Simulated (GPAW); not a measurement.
Crystal: CuCl.

```
Cu Cl
1.0
     1.91716    1.10687    3.06856
    -1.91716    1.10687    3.06856
     0.00000   -2.21374    3.06856
Cu Cl
1 1
Cartesian
  0.0000 0.0000 9.0887
  0.0000 0.0000 2.2619
```

The cell is a database's computed one.

Base run:

| Property | Result |
| --- | --- |
| Program | GPAW 26.7.0 |
| Functional | PBE |
| Potentials or basis | GPAW PAW data sets (gpaw-data 1.2.1) |
| Cutoff | 500 eV |
| Basis | pw |
| k mesh | 7 × 7 × 7 |
| Occupations | fermi-dirac, width 0.001 eV |
| Spin | no spin polarisation |
| Hubbard terms | Cu d U = 6.0 eV |

Its results: band gap on the k mesh 1.81 eV, direct; electronic dielectric tensor (diagonal) 3.70, 3.70, 3.56.

Q: The run is repeated on the same cell with these changes: hubbard terms from Cu d U = 6.0 eV to Cu d U = 4.0 eV. What comes out?

A: Band gap on the k mesh 1.38 eV, direct; electronic dielectric tensor (diagonal) 3.99, 3.99, 3.81.

Caveats: the long-wavelength limit can be off by several per cent where d states take part; response on these states lacks terms of the Hamiltonian; an odd mesh through Γ misses points on the zone boundary, where band edges often lie.

Of two timed runs behind this (inputs of 2 atoms), the shorter took 5.1 min of wall time and the longer 5.5 min, on one thread of Intel Xeon at 2.5 GHz (Skylake/Cascade Lake). The hosts were shared, so the times are rough.
